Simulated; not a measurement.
Crystal: B2W.

```
W B
1.0
     3.02000    0.00000    0.00000
    -1.51000    2.61540    0.00000
     0.00000    0.00000    3.05000
W B
1 2
Direct
  0.00000 0.00000 0.00000
  0.66667 0.33333 0.50000
  0.33333 0.66667 0.50000
```

* Program: an electronic-structure code
* Task: relaxation of cell and atoms
* Functional: PBE
* Potentials or basis: built-in PAW
* Cutoff: 420 eV (not typed: the program's choice for these potentials)
* k mesh: 10 × 10 × 9
* Occupations: fermi-dirac, width 0.05 eV
* Spin: no spin polarisation

At the start: volume 8.03 Å³/atom.

Q: Where does the relaxation end?

A: It ends after 11 steps and the volume is 8.86 Å³/atom (+10.3 %); space group P6/mmm (No. 191, to 0.05 Å).

The path:
```csv
step,energy change (eV),largest force (eV/Å),volume (Å³)
1,0.0000,0.0000,24.09
2,-0.2860,0.0000,26.00
3,-0.3140,0.0000,26.44
4,-0.3204,0.0000,26.78
5,-0.3290,0.0000,26.61
6,-0.3294,0.0000,26.55
7,-0.3294,0.0000,26.54
8,-0.3294,0.0000,26.55
9,-0.3359,0.0000,26.55
10,-0.3359,0.0000,26.57
11,-0.3359,0.0000,26.57
```

Final structure:
```
W B
1.0
     3.02745    0.00000    0.00000
    -1.51373    2.62185    0.00000
     0.00000    0.00000    3.34725
W B
1 2
Direct
  0.00000 0.00000 0.00000
  0.66667 0.33333 0.50000
  0.33333 0.66667 0.50000
```

Caveat: the plane-wave basis is chosen anew once the cell has moved, so the energies of steps on either side of that aren't comparable; the volume moved by +10 % from the deposited cell, more than functionals usually miss.

A run of the PBE cell relaxation behind this (3 atoms in its input) took 13 s (wall time) on one thread of Intel Xeon at 2.3 GHz, with a peak memory of 0.35 GiB. Command: `dft run input.yaml --threads 1 --pin off --max-ram 3584MiB --backend cpu --events-out ev --progress --plain --runs-dir out`. The host was shared, and the program was a development build.
